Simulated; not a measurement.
A (001) slab of Ti₂C (R-3m (No. 166)), 10 planes, outer planes C (top) and C (bottom), with 10 atoms (Ti6C4) in a surface cell of A = 8.071 Å², as cut from the bulk:

```
CELL_PARAMETERS angstrom
3.05281 0.00000 0.00000
-1.52640 2.64381 0.00000
0.00000 0.00000 29.31823
ATOMIC_POSITIONS crystal
C 0.33333 0.66667 0.25581
Ti 0.00000 0.00000 0.29447
Ti 0.33333 0.66667 0.37995
C 0.00000 0.00000 0.41860
Ti 0.66667 0.33333 0.45726
Ti 0.00000 0.00000 0.54274
C 0.66667 0.33333 0.58140
Ti 0.33333 0.66667 0.62005
Ti 0.66667 0.33333 0.70553
C 0.33333 0.66667 0.74419
```

These are results of DFT PBEsol, scalar-relativistic, plane waves, PAW, not measurements. Plane waves to 420 eV, a k mesh through Γ of 12×12×1 on the computed 10-atom cell and Gaussian smearing (0.10 eV); no spin polarisation.

The relaxed slab holds 3 formula units of Ti2C and 1 further C. Against those formula units in the bulk and the further C in its standard state it lies 5.775 eV higher. The formation energy of Ti2C from the standard states is -2.121 eV a formula unit (uncorrected, no zero-point or thermal terms).

Task: Over what range can the chemical potential of C vary, and what is the surface energy at both ends?

Result: In contact with the bulk, μ(C) + 2μ(Ti) is fixed. With Δμ counted from the standard states, Δμ(C) ≤ 0 keeps elemental C from forming, and Δμ(Ti) ≤ 0 requires Δμ(C) ≥ ΔH = -2.121 eV. Other compounds of C and Ti can narrow this range. Then γ, the mean of both faces, = [5.775 eV − 1.00·Δμ(C)]/(2A). At the C-rich end (Δμ = 0): 5.775/(2 × 8.071) × 16.02 = 5.73 J/m². At the C-poor end: (5.775 + 2.121)/(2 × 8.071) × 16.02 = 7.84 J/m².

Task: How does its energy depend on growth conditions?

Result: It carries an excess of C, so its energy falls by 0.99 J/m² for each eV that μ(C) rises: C-rich conditions lower it; whether it appears depends on the other terminations.

Cost: 6 of the runs behind this (inputs of 2 to 10 atoms) took 0.39 s to 6.2 min of wall time each (median 27 s), on 1 to 4 threads of Intel Xeon 6975P-C (Granite Rapids) or Intel Xeon at 2.5 GHz (Skylake/Cascade Lake), where recorded. Among them: PBEsol single point (2 runs, 3 to 10 atoms), 4.7 to 50 s each on one thread; PBEsol cell relaxation (3 atoms), 69 s on one thread; PBEsol relaxation (10 atoms), 6.2 min on one thread. This isn't a like-for-like benchmark. Some hosts were shared, and the program was a development build.
